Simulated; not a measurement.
## Does relaxation matter for the field gradients of K3NaS2O8?

Start: a computed structure from the Materials Project (it need not be an observed phase), atoms as given.

Space group P-3m1 (No. 164); a = 5.7654, c = 7.4123 Å, γ = 120.00°.

```
site  Wyckoff  site symmetry       x       y       z
  K1       2d            3m.  0.3333  0.6667  0.1763
  K2       1b           -3m.  0.0000  0.0000  0.5000
  Na       1a           -3m.  0.0000  0.0000  0.0000
   S       2d            3m.  0.6667  0.3333  0.2683
  O7       6i            .m.  0.1924  0.8076  0.8028
 O13       2d            3m.  0.6667  0.3333  0.4670
```

One atom of each set is listed.

Level of theory: DFT, PBE, plane waves and PAW, scalar-relativistic, 420 eV cutoff, Γ-centred 5×5×3 k-points, Fermi–Dirac smearing 0.02 eV.

The largest force at the start is 0.23 eV/Å. Relaxing the ions at fixed cell moves them by 0.024 Å at most (atom 3, K) and 0.013 Å rms. End positions:

K1 (0.3333, 0.6667, 0.1795)
K2 (0.0000, 0.0000, 0.5000)
Na (0.0000, 0.0000, 0.0000)
S (0.6667, 0.3333, 0.2669)
O7 (0.1920, 0.8080, 0.8043)
O13 (0.6667, 0.3333, 0.4661)

```csv
site,moved (Å),first shell before,first shell after,V_zz before (10²¹ V/m²),η before
K1,0.024,10 O at 2.64–3.11 Å,10 O at 2.63–3.12 Å,0.24,0.00
K2,0.000,12 O at 2.95–3.34 Å,12 O at 2.96–3.34 Å,-0.87,0.00
Na,0.000,6 O at 2.41 Å,6 O at 2.40 Å,-0.005,0.00
S,0.010,4 O at 1.47–1.50 Å,4 O at 1.48–1.51 Å,-1.41,0.00
O7,0.012,1 S at 1.50 Å,1 S at 1.51 Å,13.48,0.01
O13,0.006,1 S at 1.47 Å,1 S at 1.48 Å,13.17,0.00
```

(1) How do the gradients change?

## Answers

(1) 

| site | V_zz after | η after | change of V_zz |
| --- | --- | --- | --- |
| K1 | 0.24 | 0.00 | 0.00 |
| K2 | -0.88 | 0.00 | -0.01 |
| Na | 0.028 | 0.00 | +0.03 |
| S | -1.34 | 0.00 | +0.07 |
| O7 | 13.61 | 0.01 | +0.13 |
| O13 | 13.30 | 0.00 | +0.13 |

The largest change of V_zz is on O7, from 13.48 to 13.61. In per cent, |V_zz| changes by +1 on K, -5 on S, +1 on O (all sites that start above 0.5).

Of two timed runs behind this (inputs of 14 atoms), the shorter took 11 s of wall time and the longer 31 s, on one thread of Intel Xeon 6975P-C (Granite Rapids). Launch command: `dft run input.yaml --threads 1 --pin off --max-ram 2560MiB --backend cpu --events-out ev --progress --plain --runs-dir out`. The hosts were shared with other jobs. The program was a development build.
